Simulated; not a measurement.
YGa17N18: frames of a relaxation, Y_Ga, charge +0, atoms relaxed at the host's cell

Level of theory: PBE, no spin polarisation, scalar-relativistic; plane waves to 420 eV (PAW set soft_2), k-mesh 2×2×2 shifted by half a step.

Positions in Å and forces in eV/Å; free energies count from the last frame.

```
36
Lattice="4.828 2.787 5.243 -4.828 2.787 5.243 0.000 -5.574 5.243" Properties=species:S:1:pos:R:3:forces:R:3 pbc="T T T" step=1 dE=2.176eV
Y     0.000   -1.858    7.860    0.000    0.000   -0.006
Ga   -1.609    0.929    7.860   -0.275    0.099   -0.141
Ga    3.218   -1.858    7.860    0.223    0.189   -0.141
Ga    1.609    0.929    2.617   -0.052   -0.287   -0.141
Ga    1.609    0.929    7.860    0.275    0.099   -0.141
Ga   -3.218   -1.858    7.860   -0.223    0.189   -0.141
Ga    0.000    3.716    7.860    0.000    0.000   -0.064
Ga    0.000   -1.858    2.617    0.000    0.000   -0.159
Ga   -1.609    0.929    2.617    0.052   -0.287   -0.141
Ga   -1.609   -0.929   10.482    0.030   -0.017    0.248
Ga    1.609   -0.929    5.239    0.304    0.175    0.002
Ga    1.609   -0.929   10.482   -0.030   -0.017    0.248
Ga    0.000    1.858    5.239    0.000    0.035    0.248
Ga    0.000    1.858   10.482    0.000    0.037    0.082
Ga    0.000   -3.716    5.239    0.000   -0.351    0.002
Ga    3.218    1.858    5.239    0.032   -0.019    0.082
Ga   -1.609   -0.929    5.239   -0.304    0.175    0.002
Ga   -3.218    1.858    5.239   -0.032   -0.019    0.082
N     0.000   -1.858    9.835    0.000    0.000    5.338
N    -1.609    0.929    9.835    0.022   -0.033   -0.052
N     3.218   -1.858    9.835   -0.040   -0.002   -0.052
N     1.609    0.929    4.592   -0.018    0.036   -0.052
N     1.609    0.929    9.835   -0.022   -0.033   -0.052
N    -3.218   -1.858    9.835    0.040   -0.002   -0.052
N     0.000    3.716    9.835    0.000    0.000   -0.019
N     0.000   -1.858    4.592    0.000    0.000    0.204
N    -1.609    0.929    4.592    0.018    0.036   -0.052
N    -1.609   -0.929    7.214   -4.568    2.637   -1.842
N    -3.218    1.858    7.214    0.050    0.029    0.059
N     1.609   -0.929    7.214    4.568    2.637   -1.842
N     0.000   -3.716    7.214    0.000   -5.275   -1.842
N     0.000    1.858    7.214    0.000   -0.091    0.072
N     0.000    1.858   12.457    0.000   -0.058    0.059
N    -1.609   -0.929   12.457   -0.079    0.046    0.072
N     3.218    1.858    7.214   -0.050    0.029    0.059
N     1.609   -0.929   12.457    0.079    0.046    0.072
```

```
36
Lattice="4.828 2.787 5.243 -4.828 2.787 5.243 0.000 -5.574 5.243" Properties=species:S:1:pos:R:3:forces:R:3 pbc="T T T" step=2 dE=0.095eV
Y     0.000   -1.858    7.856    0.000    0.000   -0.068
Ga   -1.640    0.964    7.858   -0.007   -0.397   -0.124
Ga    3.264   -1.849    7.858   -0.341    0.204   -0.124
Ga    1.624    0.885    2.615   -0.347    0.193   -0.124
Ga    1.640    0.964    7.858    0.007   -0.397   -0.124
Ga   -3.264   -1.849    7.858    0.341    0.204   -0.124
Ga    0.000    3.716    7.870    0.000    0.000   -0.182
Ga    0.000   -1.858    2.627    0.000    0.000   -0.231
Ga   -1.624    0.885    2.615    0.347    0.193   -0.124
Ga   -1.632   -0.916   10.537    0.216   -0.124   -0.073
Ga    1.638   -0.913    5.190    0.145    0.084    0.437
Ga    1.632   -0.916   10.537   -0.216   -0.124   -0.073
Ga    0.000    1.832    5.294    0.000    0.249   -0.073
Ga    0.000    1.861   10.473    0.000    0.010    0.035
Ga    0.000   -3.749    5.190    0.000   -0.168    0.437
Ga    3.221    1.857    5.230    0.009   -0.005    0.035
Ga   -1.638   -0.913    5.190   -0.145    0.084    0.437
Ga   -3.221    1.857    5.230   -0.009   -0.005    0.035
N     0.000   -1.858   10.017    0.000    0.000    0.731
N    -1.596    0.920    9.827   -0.064   -0.005   -0.079
N     3.204   -1.865    9.827    0.028    0.057   -0.079
N     1.607    0.945    4.584   -0.036   -0.053   -0.079
N     1.596    0.920    9.827    0.064   -0.005   -0.079
N    -3.204   -1.865    9.827   -0.028    0.057   -0.079
N     0.000    3.716    9.836    0.000    0.000    0.006
N     0.000   -1.858    4.607    0.000    0.000    0.057
N    -1.607    0.945    4.584    0.036   -0.053   -0.079
N    -1.755   -0.845    7.144   -0.557    0.322   -0.289
N    -3.237    1.847    7.197    0.231    0.133    0.210
N     1.755   -0.845    7.144    0.557    0.322   -0.289
N     0.000   -3.884    7.144    0.000   -0.644   -0.289
N     0.000    1.854    7.253    0.000   -0.118   -0.020
N     0.000    1.880   12.440    0.000   -0.266    0.210
N    -1.613   -0.927   12.496   -0.102    0.059   -0.020
N     3.237    1.847    7.197   -0.231    0.133    0.210
N     1.613   -0.927   12.496    0.102    0.059   -0.020
```

```
36
Lattice="4.828 2.787 5.243 -4.828 2.787 5.243 0.000 -5.574 5.243" Properties=species:S:1:pos:R:3:forces:R:3 pbc="T T T" step=5 dE=0.000eV
Y     0.000   -1.858    7.849    0.000    0.000   -0.021
Ga   -1.638    0.947    7.856    0.001   -0.011    0.000
Ga    3.249   -1.842    7.856   -0.011    0.004    0.000
Ga    1.610    0.895    2.613   -0.009    0.007    0.000
Ga    1.638    0.947    7.856   -0.001   -0.011    0.000
Ga   -3.249   -1.842    7.856    0.011    0.004    0.000
Ga    0.000    3.716    7.855    0.000    0.000   -0.017
Ga    0.000   -1.858    2.619    0.000    0.000    0.010
Ga   -1.610    0.895    2.613    0.009    0.007    0.000
Ga   -1.626   -0.920   10.537   -0.004    0.003    0.000
Ga    1.648   -0.906    5.199   -0.018   -0.010   -0.002
Ga    1.626   -0.920   10.537    0.004    0.003    0.000
Ga    0.000    1.839    5.294    0.000   -0.005    0.000
Ga    0.000    1.858   10.477    0.000   -0.007    0.014
Ga    0.000   -3.762    5.199    0.000    0.020   -0.002
Ga    3.218    1.858    5.234   -0.006    0.003    0.014
Ga   -1.648   -0.906    5.199    0.018   -0.010   -0.002
Ga   -3.218    1.858    5.234    0.006    0.003    0.014
N     0.000   -1.858   10.050    0.000    0.000   -0.015
N    -1.596    0.914    9.821    0.000    0.005    0.003
N     3.199   -1.862    9.821    0.004   -0.003    0.003
N     1.603    0.948    4.578    0.004   -0.002    0.003
N     1.596    0.914    9.821    0.000    0.005    0.003
N    -3.199   -1.862    9.821   -0.004   -0.003    0.003
N     0.000    3.716    9.835    0.000    0.000   -0.001
N     0.000   -1.858    4.623    0.000    0.000    0.004
N    -1.603    0.948    4.578   -0.004   -0.002    0.003
N    -1.777   -0.832    7.127   -0.014    0.008    0.011
N    -3.222    1.856    7.212   -0.003   -0.002   -0.017
N     1.777   -0.832    7.127    0.014    0.008    0.011
N     0.000   -3.910    7.127    0.000   -0.016    0.011
N     0.000    1.839    7.252    0.000    0.007    0.002
N     0.000    1.862   12.455    0.000    0.003   -0.017
N    -1.626   -0.919   12.495    0.006   -0.003    0.002
N     3.222    1.856    7.212    0.003   -0.002   -0.017
N     1.626   -0.919   12.495   -0.006   -0.003    0.002
```

Run times: 4 timed runs behind this (inputs of 4 to 36 atoms) took 1.8 to 32 s of wall time each, on 8 threads of Arm Neoverse V1. Among them: PBE single point (36 atoms), 4.1 s; PBE cell relaxation (4 atoms), 6.5 s; PBE relaxation (36 atoms), 32 s. Launch command: `dft run input.yaml --threads 8 --pin off --max-ram 16384MiB --backend cpu --events-out ev --progress --plain --runs-dir out`. This isn't a like-for-like benchmark. The machines were shared, and the program was a development build.
